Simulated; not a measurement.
**WN2: stress in a strained cell**

WN2 is deformed so: equal xx and yy strain of -1 %. What stress and forces result, by LAPW and PAW?

Computed with an electronic-structure code (DFT LDA, scalar-relativistic, unless a step's input says otherwise).

4 further runs of the same task are left out: 4 that didn't finish. Runs told in other sessions of the task aren't counted.

### 1 The system as given

The structure is trigonal, space group R-3m (No. 166). The conventional cell has a = 2.890 Å, b = 2.890 Å, c = 16.400 Å, α = 90.00°, β = 90.00°, γ = 120.00°. W (site symmetry -3m) is surrounded by 6 W at 2.89 Å and 8 N at 2.90 to 3.06 Å. N (site symmetry 3m) is surrounded by 3 N at 1.70 Å.

As a file:

```
W N
1.0
     1.44500    0.83427    5.46667
    -1.44500    0.83427    5.46667
     0.00000   -1.66854    5.46667
W N
1 2
Direct
  0.00000 0.00000 0.00000
  0.17700 0.17700 0.17700
  0.82300 0.82300 0.82300
```

Atoms are numbered in the order of the input: W1, N2, N3.

### 2 The deformed structure

Space group R-3m before, R-3m after.

### 3 All-electron LAPW

Contents of input.yaml:

```yaml
crystal:
  lattice:
    - [1.4305492676, 0.8259280048, 5.46667]
    - [-1.4305492676, 0.8259280048, 5.46667]
    - [0.0, -1.6518560095, 5.46667]
  atoms:
    - { symbol: W, position: [0.0, 0.0, 0.0] }
    - { symbol: "N", position: [0.177, 0.177, 0.177] }
    - { symbol: "N", position: [0.823, 0.823, 0.823] }
kpoints:
  mp_grid: { grid: [16, 16, 16] }
  band_path:
    path:
      - [0.0, 0.0, 0.0]
      - [0.5, 0.5, 0.5]
      - [0.8181156897, 0.1818843103, 0.5]
      - [0.5, -0.1818843103, 0.1818843103]
      - [0.5, 0.0, 0.0]
      - [0.0, 0.0, 0.0]
      - [0.3409421551, -0.3409421551, 0.0]
      - [0.6590578449, 0.0, 0.3409421551]
      - [0.5, 0.0, 0.5]
    npoints: 5
scf:
  occupations: { method: fermi_dirac, width: 0.08 }
hamiltonian:
  xc: lda
  pseudopotentials: { kind: all_electron, lapw: { basis_error: 0.0005 } }
output:
  forces: true
  stress: true
  eigenvalues: true
```

Started as:

```sh
> dft run input.yaml --threads 1 --pin off --max-ram 4096MiB --backend cpu --events-out ev --progress --plain --runs-dir out
```

Standard output, cut to the lines that bear on the results:

```text
LAPW: plane waves up to 11.127 Å⁻¹, error target 5.0e-4 eV per atom; small_component_spin mean_spin; N in spheres of 0.843 Å, 7 of its electrons in bands, Dirac shells []; W in spheres of 1.165 Å, 46 of its electrons in bands, Dirac shells []
[...]
Pseudopotentials: kind: all_electron
Pseudopotential: W, LAPW, valence charge 46, Koelling and Harmon's equation, gaussian nucleus
Pseudopotential: N, LAPW, valence charge 7, Koelling and Harmon's equation, gaussian nucleus
Functional definition: SPW92
[...]
Crystal: 3 atoms, lattice volume = 38.754 Å³
Basis set: ecut = 471.70598473937434 eV, 889 PW (Γ), FFT grids on a1−a3, a2−a3, a3, exchange–correlation at level 2
Bands: 36, of which v1, the nominal top of the filled ones, is band 30 counted from 1 (29 counted from 0)
Symmetry: 12 space group operations
Space group: R-3m (ITA 166), of the structure as read, at distance tolerance 3.4e-5 Å
k-points: 417 of 4096
[...]
SCF iter   1: F=—  HF=-441899.746720 eV  |F-HF|=—  |Δ(HF+E_count)|=         —  Δρ=6.06e-2  dr2=1.53e0  ethr=2.55e-3  ⟨swp⟩=2.0  Hψ=93926  notcnv=0
[...]
the basis was enlarged: its passes take 251.2 KiB over the memory plan, 1 of 1 planned eigensolver slots
[...]
SCF iter   7: F=-441899.090054 eV  HF=-441899.090054 eV  |F-HF|=3.76e-8  |Δ(HF+E_count)|=   2.04e-6  Δρ=2.24e-5  dr2=9.11e-8  ethr=4.46e-9  ⟨swp⟩=2.8  Hψ=43744  notcnv=0
[...]
NSCF: frozen V_eff on 41 k-points
SCF converged after 7 iterations
Free energy (F): -441899.090054 eV
[...]
E sigma→0 (E₀):  -441899.065337 eV
Entropy (-TS):   -0.049433 eV (-16.478 meV/atom)
Fermi energy:    14.579618 eV
[...]
--- Forces (eV/Å), atoms counted from 1 ---
  atom   1  W      0.00000000     0.00000000     0.00000000
  atom   2  N     -0.00000000     0.00000000     0.44266008
  atom   3  N      0.00000000    -0.00000000    -0.44266008
[...]
--- Stress (GPa, compression-positive) ---
      -28.125358       0.000000      -0.000000
        0.000000     -28.125358       0.000000
       -0.000000       0.000000     -21.136382
  P = ⅓ Tr σ = -25.7957 GPa (-257.957 kbar)
--- Band table (eV; the first three rows and the last of 417) ---
[...]
```

It took 2.2 min on 1 thread of Intel Xeon 6975P-C (Granite Rapids), shared host; peak memory 2.3 GiB.

Read from it: pressure -25.80 GPa; no gap; largest force 0.443 eV/Å.

### 4 Frozen-core PAW

Contents of input.yaml:

```yaml
crystal:
  lattice:
    - [1.4305492676, 0.8259280048, 5.46667]
    - [-1.4305492676, 0.8259280048, 5.46667]
    - [0.0, -1.6518560095, 5.46667]
  atoms:
    - { symbol: W, position: [0.0, 0.0, 0.0] }
    - { symbol: "N", position: [0.177, 0.177, 0.177] }
    - { symbol: "N", position: [0.823, 0.823, 0.823] }
kpoints:
  mp_grid: { grid: [16, 16, 16] }
scf:
  occupations: { method: fermi_dirac, width: 0.08 }
hamiltonian:
  xc: lda
  pseudopotentials: { kind: paw }
output:
  forces: true
  stress: true
  eigenvalues: true
  efg: { contact_densities: true }
  write_density: true
  write_potential: true
  elf: true
  volumetric_format: npy
```

Started as:

```sh
> dft run input.yaml --threads 1 --pin off --max-ram 4096MiB --backend cpu --events-out ev --progress --plain --runs-dir out
```

Standard output:

```text
basis.fft_grid_basis auto: the FFT boxes are laid along the combinations [[1, -1, 0], [0, 1, 0], [0, -1, 1]] of the cell's own vectors, 2.861, 5.711 and 2.861 Å long. The dense box has 20×40×20 points. Along the cell's own vectors, as sized, it would have 40×40×40, 4.00 times as many. Of the 12 symmetry operations that the crystal satisfies within crystal.symmetry.tolerance (time reversal apart; of a slab, those that keep its plane) the dense box along the cell's own vectors carries 12, and the one as laid loses 8 of those. basis.fft_grid_basis: typed keeps the cell's own vectors: state it where this run's energies or levels are differenced outside the engine with another run's, or held beside a run that keeps those vectors. Those combinations have planes normal to reciprocal vector 3, as the cell's own vectors have. Each planar average written beside output.write_density, output.write_potential has a row for each plane of the box: 20. The volumetric files lie along those combinations, not along the cell's own vectors: a cube or XSF file states them, and fields.json those of NumPy files.
W: output.efg is read without spin–orbit coupling, which moves field gradients at and beside such atoms by some per cent and up to a factor of two; PAW files take it under magnetization.noncollinear and magnetization.spin_orbit
Engine: dft
Pseudopotentials: kind: paw
Pseudopotential: W, paw, valence charge 14, recommended cutoff 420 eV (normal)
Pseudopotential: N, paw, valence charge 5, recommended cutoff 420 eV (normal)
Functional definition: SPW92
  exchange = slater_x
  correlation = pw_c
Crystal: 3 atoms, lattice volume = 38.754 Å³
Basis set: ecut = 420 eV, 775 PW (Γ), FFT grids on a1−a2, a2, −a2+a3
Bands: 16, of which v1, the nominal top of the filled ones, is band 12 counted from 1 (11 counted from 0)
Symmetry: 12 space group operations
Space group: R-3m (ITA 166), of the structure as read, at distance tolerance 3.4e-5 Å
k-points: 417 of 4096
Non-local potential: W, projectors of the file, l = 0: 3, l = 1: 2, l = 2: 2, l = 3: 1
Non-local potential: N, projectors of the file, l = 0: 2, l = 1: 2, l = 2: 1
PAW form: soft (Blöchl's): semilocal exchange-correlation on the pseudo side does not see the compensation charge
PAW frozen core: W, regenerated for the run's functional, and the local potential with it (the file was generated under x = pbe(κ = 0.804, μ = 0.2195149727645171), c = pbe(β = 0.06672455060314922))
PAW frozen core: N, regenerated for the run's functional, and the local potential with it (the file was generated under x = pbe(κ = 0.804, μ = 0.2195149727645171), c = pbe(β = 0.06672455060314922))
PAW one-centre angular grid: W, 590 points (default); XC on 64 Gauss nodes
PAW one-centre angular grid: N, 110 points (default); XC on 64 Gauss nodes
Initial density: superposition of atomic densities (neutral atoms: chi_scale 0, normalization atom), corrected by the library's trained network
Initial wavefunctions: pseudopotential atomic-orbital guess
Functional: x = slater, c = lda
SCF iter   1: F=—  HF=-10869.156612 eV  |F-HF|=—  |Δ(HF+E_count)|=         —  Δρ=1.37e-2  dr2=4.81e-2  ethr=1.77e-3  ⟨swp⟩=5.1  Hψ=28950  notcnv=0
preconditioner: auto → none  [metal: Δε(μ)=0.004 eV  Ē_g=8.157 eV  σ=0.080 eV  W_gap=0.01  n_scr=4 (ndim 8)  ℏωp=23.9 eV  f_vac=0.000  D(μ)=2.41/eV (n_scr^D=28)  sad-step TF]
SCF iter   2: F=—  HF=-10869.149946 eV  |F-HF|=—  |Δ(HF+E_count)|=   6.67e-3  Δρ=6.34e-3  dr2=1.30e-2  ethr=2.00e-4  ⟨swp⟩=1.0  Hψ=10008  notcnv=0
SCF iter   3: F=—  HF=-10869.147771 eV  |F-HF|=—  |Δ(HF+E_count)|=   2.17e-3  Δρ=6.58e-4  dr2=8.15e-5  ethr=5.42e-5  ⟨swp⟩=1.3  Hψ=6973  notcnv=0
SCF iter   4: F=—  HF=-10869.147775 eV  |F-HF|=—  |Δ(HF+E_count)|=   4.03e-6  Δρ=1.73e-4  dr2=1.86e-5  ethr=3.40e-7  ⟨swp⟩=2.2  Hψ=9320  notcnv=0
iter 5 did not close the SCF: its close was put off for the readings that it lacked (scf_convergence_deferred on its scf_iter line)
SCF iter   5: F=-10869.147773 eV  HF=-10869.147773 eV  |F-HF|=3.77e-8  |Δ(HF+E_count)|=   1.70e-6  Δρ=2.06e-5  dr2=7.94e-8  ethr=7.75e-8  ⟨swp⟩=1.0  Hψ=6684  notcnv=0
SCF iter   6: F=-10869.147773 eV  HF=-10869.147773 eV  |F-HF|=6.64e-9  |Δ(HF+E_count)|=   2.27e-8  Δρ=5.34e-6  dr2=8.86e-9  ethr=3.31e-10  ⟨swp⟩=6.2  Hψ=41505  notcnv=0
SCF 1 converged in 6 iterations: F = -10869.147773 eV  dr2 = 8.86e-9
SCF converged after 6 iterations
Free energy (F): -10869.147773 eV
Harris-Foulkes:  -10869.147773 eV  (|F-HF|=6.64e-9)
Internal energy: -10869.098296 eV  (E = F + TS)
E sigma→0 (E₀):  -10869.123035 eV
Entropy (-TS):   -0.049477 eV (-16.492 meV/atom)
Fermi energy:    11.836566 eV
--- Per-component energies (eV) ---
  E_band       = -198.864915
  E_kinetic    = 685.711362
  E_local      = -1242.174693  (includes V_loc(G=0)·N_el)
  E_nonlocal   = 104.248582
  E_hartree    = 399.407210
  E_xc         = -375.638722
  E_vxc        = -380.064332  (∫ρ·V_xc dr)
  E_paw        = -8541.370483  (= ΣΔE_a)
  E_vpaw       = -165.402556  (= ΣTr[D̂ρ^β])
  E_aug_tail   = 0.000080  (compensation charges beyond the density's cutoff)
  E_ewald      = -1899.724875
  E_core_change = 0.443241  (= ΣΔE_core)
  E_smearing   = -0.049477  (= −TS)
  E_closure    = 0.000000  (closes the sum)
  Σ components = -10869.147773   (vs F -10869.147773, Δ=0.00e0)
--- Forces (eV/Å), atoms counted from 1 ---
  atom   1  W     -0.00000000     0.00000000     0.00000000
  atom   2  N     -0.00000000     0.00000000     0.44020449
  atom   3  N      0.00000000    -0.00000000    -0.44020449
  max |Σ_I F_I| component: 7.40e-17 eV/Å
--- Stress (GPa, compression-positive) ---
      -28.173132       0.000000      -0.000000
        0.000000     -28.173132       0.000000
       -0.000000       0.000000     -21.167180
  P = ⅓ Tr σ = -25.8378 GPa (-258.378 kbar)
--- PAW observables at the nuclei: V_zz in 10²¹ V/m², potentials from the cell's mean, atoms counted from 1 ---
  atom   1  W  V_zz =   +59.073811   η = 0.0000   by run symmetry: allowed
            electrostatic potential = -14806.711939 V   contact ρ = 8788724.388071 e/Å³
  atom   2  N  V_zz =    -7.400441   η = 0.0000   by run symmetry: allowed
            electrostatic potential = -517.821321 V   contact ρ = 1403.478197 e/Å³
  atom   3  N  V_zz =    -7.400441   η = 0.0000   by run symmetry: allowed
            electrostatic potential = -517.821321 V   contact ρ = 1403.478197 e/Å³
--- Band table (eV; the first three rows and the last of 417) ---
  k-point 0: bands = ["-62.5157", "-26.9812", "-26.0871", "-26.0871", "-8.5145", "3.6708", "5.4254", "6.3645", "6.3645", "7.7278", "10.6676", "11.5700", "11.5700", "13.8431", "13.9899", "13.9899"]
  k-point 1: bands = ["-62.5132", "-26.9769", "-26.1197", "-26.0946", "-8.4470", "3.6102", "5.5833", "5.6895", "6.2693", "8.4334", "10.7276", "11.4411", "11.7021", "13.5669", "13.9266", "14.1253"]
  k-point 2: bands = ["-62.5062", "-26.9646", "-26.2120", "-26.1162", "-8.2456", "3.2157", "4.9336", "6.0142", "6.0771", "9.4055", "10.8841", "11.1340", "12.0928", "12.9828", "13.3780", "14.1010"]
  k-point 416: bands = ["-62.5157", "-26.9818", "-26.0871", "-26.0871", "-8.4734", "2.7922", "6.3782", "6.3782", "6.4358", "7.5095", "11.5330", "11.5330", "11.9147", "13.3093", "14.0330", "14.0330"]
```

Run time: 11 s. Hardware: 1 thread of Intel Xeon 6975P-C (Granite Rapids), shared host; peak memory 0.58 GiB.

Read from it: pressure -25.84 GPa; no gap; largest force 0.440 eV/Å; Vzz W1 59.1 (η = 0.00), N2 -7.40 (η = 0.00) (10²¹ V/m²).

The fields are shown in the conventional cell of this run's space group, carried over from its grid by interpolation.

Density in a lattice plane of the grid's cell (edges 2.86 and 16.40 Å, at 0.000 of the third edge), which holds W and N.

Ten even steps from ' ' (0.05 e/Å³) to '@' (4.75 e/Å³):
```
--..      ..
            
++::      ::
**--      --
            
      ..    
    ..::..  
            
            
    ..::..  
            
            
    ..::..  
      ..    
            
**--      --
++::      ::
            
--..      ..
##@@::  ::@@
```
Columns run along the first of these edges and rows up along the second, over one cell in 6 and 20 even steps from the bottom left corner. Atoms in the plane (fractional): W at (0.00, 0.00), N at (0.00, 0.18), N at (1.00, 0.82).

ELF in the same plane.

Ten even steps from ' ' (0.00) to '@' (0.80):
```
**==::==::==
::....::....
@@@@==**==@@
@@@@--::--@@
==::......::
++==------==
**==--++--==
==--::..::--
    ::--::  
  ..==##==..
    ::--::  
==--::..::--
**==--++--==
++==------==
==::......::
@@@@--::--@@
@@@@==**==@@
::....::....
**==::==::==
  ##======##
```
Columns run along the first of these edges and rows up along the second, over one cell in 6 and 20 even steps from the bottom left corner. Atoms in the plane (fractional): W at (0.00, 0.00), N at (0.00, 0.18), N at (1.00, 0.82).

Both are smooth fields of the valence electrons: close to the nuclei they are not physical.

Outside the cores ELF peaks at 0.91 beside N, off the lines to its neighbours, 0.6 Å from N; 0.54 between the atoms, 1.8 Å from W.

### 5 Side by side

Stress (GPa, compression positive):

| method | xx | yy | zz | yz | xz | xy |
| --- | --- | --- | --- | --- | --- | --- |
| LAPW | -28.13 | -28.13 | -21.14 | 0.00 | 0.00 | 0.00 |
| PAW | -28.17 | -28.17 | -21.17 | 0.00 | 0.00 | 0.00 |

Forces (eV/Å):

| atom | LAPW x | LAPW y | LAPW z | PAW x | PAW y | PAW z |
| --- | --- | --- | --- | --- | --- | --- |
| W1 | 0.000 | 0.000 | 0.000 | 0.000 | 0.000 | 0.000 |
| N2 | 0.000 | 0.000 | 0.443 | 0.000 | 0.000 | 0.440 |
| N3 | 0.000 | 0.000 | -0.443 | 0.000 | 0.000 | -0.440 |

| method | pressure (GPa) | largest force (eV/Å) | Vzz W1 (10²¹ V/m²) | Vzz N2 (10²¹ V/m²) | SCF cycles, by the record's count |
| --- | --- | --- | --- | --- | --- |
| LAPW | -25.80 | 0.443 | – | – | 7 |
| PAW | -25.84 | 0.440 | 59.07 | -7.40 | 6 |

### 6 Outcome

| quantity | value |
| --- | --- |
| pressure | LAPW -25.80, PAW -25.84 GPa |
| largest shear or deviatoric stress (LAPW) | 4.66 GPa |

In words: The largest part of the stress beyond the pressure is 4.66 GPa in size, in the zz component; the atoms are carried along and not relaxed. No run of the undeformed cell stands beside it, so pressure and stress hold what the given cell had before the change, as far as its symmetry allows. PAW: stress within 0.05 GPa of LAPW, forces within 3 meV/Å. Spin-orbit coupling is left out, though the cell holds W; in elements this heavy it can shift bands and gaps by tenths of an eV.
